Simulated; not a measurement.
**Calculated field gradients at the nuclei for SrZrO₃**

The cell is a Materials Project structure (computed, not necessarily an observed phase), taken as it stands.

Space group Cmcm (No. 63); a = 8.1781, b = 8.2686, c = 8.2527 Å.

| site | Wyckoff | site symmetry | x | y | z |
| --- | --- | --- | --- | --- | --- |
| Sr1 | 4c | m2m | 0.5000 | 0.5119 | 0.7500 |
| Sr3 | 4c | m2m | 0.5000 | 0.0065 | 0.7500 |
| Zr | 8d | -1 | 0.2500 | 0.7500 | 0.0000 |
| O9 | 8g | ..m | 0.7049 | 0.7457 | 0.7500 |
| O13 | 8f | m.. | 0.5000 | 0.2889 | 0.5431 |
| O17 | 8e | 2.. | 0.2918 | 0.0000 | 0.0000 |

One atom of each set is listed; the run and its k-mesh use a cell of 20 atoms with edges of 5.81, 5.81, 8.25 Å.

The numbers come from a DFT calculation (PBE, plane waves and PAW, scalar-relativistic, 420 eV cutoff, Γ-centred 4×4×3 k-points, Fermi–Dirac smearing 0.02 eV).

C_Q = eQV_zz/h, which is 24.18 MHz for Q = 1 b and V_zz = 10²¹ V/m²; η = (V_xx − V_yy)/V_zz.

⁸⁷Sr: I = 9/2, Q = 305.0 mb; ⁹¹Zr: I = 5/2, Q = -176.0 mb; ¹⁷O: I = 5/2, Q = -25.58 mb. Q values from Pyykkö, Mol. Phys. 116, 1328 (2018).

```csv
site,atoms,first shell,V_zz (10²¹ V/m²),η,C_Q (MHz)
Sr1,2,4 O at 2.51–2.56 Å; also 8 O at 2.93–3.27 Å,-8.50,0.67,-62.7
Sr3,2,12 O at 2.68–3.44 Å,-3.11,0.99,-23.0
Zr,4,6 O at 2.10 Å,-0.86,0.10,3.66
O9,4,"2 Zr at 2.10 Å, angle 160°; also 4 Sr at 2.56–3.27 Å",-1.14,0.90,0.703
O13,4,"2 Zr at 2.10 Å, angle 154°; also 3 Sr at 2.51–2.93 Å",1.39,0.24,-0.862
O17,4,"2 Zr at 2.10 Å, angle 161°; also 4 Sr at 2.68–3.16 Å",-1.33,0.39,0.823
```

At O13 V_zz stands upright on the plane of its two bonds (within 1°). At O17 V_zz points along the line of its two bonds (within 6°).

Without spin–orbit coupling (the program notes it for Sr and Zr) the gradients can shift by some per cent, and by up to a factor of two, as the program warns. Where η is near 1 the sign of V_zz means little.

Time and hardware: the run behind this (20 atoms in its input) took 23 s of wall time on one thread of Intel Xeon 6975P-C (Granite Rapids). The command was `dft run input.yaml --threads 1 --pin off --max-ram 2560MiB --backend cpu --events-out ev --progress --plain --runs-dir out`. The host was shared, and the program was a development build.
